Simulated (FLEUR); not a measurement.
## TaW: equation of state with LDA

TaW:

```
W Ta
1.0
     1.61413   -2.30703    0.00000
     1.61413    2.30703    0.00000
     0.00000    0.00000    4.52140
W Ta
1 1
Cartesian
  1.6141 0.0000 2.2607
  0.0000 0.0000 0.0000
```

The cell comes from a database or a generator and needn't be the stable form of this composition.

```
Program                  : FLEUR MaX-R8.1 (later development tree)
Task                     : equation of state
Functional               : LDA
Potentials or basis      : all-electron
Basis                    : FLAPW
Kmax                     : 4.15 1/bohr
k mesh                   : 10 × 10 × 6
Occupations              : fermi-dirac, width 0.05 eV
Spin                     : no spin polarisation
Gmax                     : 12.9 1/bohr
Muffin-tin radii         : W 2.36, Ta 2.36 bohr
lmax                     : W 10, Ta 10
lnonsphr                 : W 10, Ta 10
Local orbitals a species : W 4, Ta 4
```

```yaml
Equilibrium_volume: 16.14 Å³/atom
Bulk_modulus_at_fixed_shape_and_positions: 272 GPa
Pressure_derivative_of_the_bulk_modulus: "3.9 (rough: it moves with the points fitted)"
```

Energy against volume, from the lowest point:
```tsv
volume (Å³/atom)	energy (meV/atom)
15.827	5.31
16.163	0.00
16.837	23.66
17.510	86.32
17.847	129.86
```

Caveat: the cell was scaled at fixed shape and fractional positions, which overstates the stiffness of a crystal with free parameters, most of all of layers and chains. Spin-orbit coupling is left out, which matters for the levels of Ta, W.
